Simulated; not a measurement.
Band structure of LaMg

```
La Mg
1.0
     3.96500    0.00000    0.00000
     0.00000    3.96500    0.00000
     0.00000    0.00000    3.96500
La Mg
1 1
Direct
  0.50000 0.50000 0.50000
  0.00000 0.00000 0.00000
```

Atoms are numbered in the order listed.

The conventional cell has a = 3.965 Å, b = 3.965 Å, c = 3.965 Å, α = 90.00°, β = 90.00°, γ = 90.00°. La (atom 1) has 8 Mg at 3.43 Å as nearest neighbours. Mg (atom 2) has 8 La at 3.43 Å as nearest neighbours.

The cell is COD entry 9008820, as deposited and not checked against the literature; nothing was relaxed.

No spin–orbit coupling, which matters for the heavy atoms here.

These are results of DFT, PBE, all-electron LAPW, scalar-relativistic, not measurements.

Numerical set-up: a Γ-centred 10×10×10 k mesh, Fermi–Dirac smearing of 0.08 eV, basis error target 0.25 meV/atom, no spin polarisation.

Points in fractions of the reciprocal vectors of this cell: Γ (0, 0, 0), X (0, 0.5, 0), M (0.5, 0.5, 0), R (0.5, 0.5, 0.5). The path joins them by straight lines in the order Γ–X–M–Γ–R–X–R–M; legs that retrace an earlier one aren't tabulated. Energies are in eV from the Fermi level.

(1) List the levels at Γ between -5 and 1 eV.

(2) List the levels at M between -5 and 1 eV.

(3) List the levels at R between -5 and 1 eV.

(4) What is the band gap?

## Answers

(1) -4.80, -0.56 (×2).

(2) -2.86, -0.13, 0.52 (×2).

(3) -1.53 (×3), 0.26.

(4) none: with an odd electron count and no spin polarisation the bands can't all be full, a metal in this set-up (spin order or a larger cell could open a gap).

The run behind this (2 atoms in its input) took 16 s on one thread of AMD EPYC 7B13 (Zen 3), with a peak memory of 0.37 GiB. The command was `dft run input.yaml --threads 1 --pin off --max-ram 2048MiB --backend cpu --events-out ev --progress --plain --runs-dir out`. The host was shared, and the program was a development build.
